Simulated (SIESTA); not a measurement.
**CaPb in SIESTA: the effect of functional**

Slab: CaPb, a slab with vacuum.

```
Pb Ca
1.0
     3.56664    0.00000    0.00000
     0.00000    3.56664    0.00000
     0.00000    0.00000   26.56878
Pb Ca
3 3
Direct
  0.50000 0.50000 0.28229
  0.50000 0.50000 0.45646
  0.50000 0.50000 0.63063
  0.00000 0.00000 0.36937
  0.00000 0.00000 0.54354
  0.00000 0.00000 0.71771
```

Alike in all runs:

- Program: SIESTA 5.4.2
- Task: single point
- Basis: DZP (energy shift 0.003 Ry; two zetas on semicore shells; d shell added on Ca)
- Grid cutoff: 800 Ry
- Energy shift: 0.003 Ry
- k mesh: 8 × 8 × 1
- Occupations: fermi-dirac, width 0.05 eV
- Spin: no spin polarisation

| functional | potentials or basis | largest force (eV/Å) | work function (eV) |
| --- | --- | --- | --- |
| LDA | PseudoDojo 0.4 standard (LDA files) | 0.47 | 3.99 |
| PBEsol | PseudoDojo 0.4 standard (PBEsol files) | 0.31 | 3.85 |
| AM05 | PseudoDojo 0.4 standard (PBEsol files) | 0.27 | 3.76 |
| WC | PseudoDojo 0.4 standard (PBEsol files) | 0.31 | 3.85 |
| PW91 | PseudoDojo 0.4 standard (PBE files) | ? | ? |
| revPBE | PseudoDojo 0.4 standard (PBE files) | 0.32 | 3.70 |
| RPBE | PseudoDojo 0.4 standard (PBE files) | 0.36 | 3.70 |
| BLYP | PseudoDojo 0.4 standard (PBE files) | 0.33 | 3.50 |

Problem. What does the run with functional PW91 give?

Solution. Largest force 0.20 eV/Å; work function 3.82 eV.

Caveats: the potentials were made for another functional, which shifts forces and pressure (some runs).

Runs at the PBE level aren't shown here.

Run times: 8 timed runs behind this (inputs of 6 atoms) took 3.9 to 4.5 min of wall time each (median 4.3 min), on one thread of Arm Neoverse V2. Of these: LDA single point, 3.9 min; WC single point, 4.2 min; BLYP single point, 4.3 min; revPBE single point, 4.3 min; AM05 single point, 4.4 min; RPBE single point, 4.5 min. Launch command of the longest: `siesta CaPb.fdf > CaPb.out 2>&1`. Each time covers all that its run computed. The hosts were shared with other jobs.
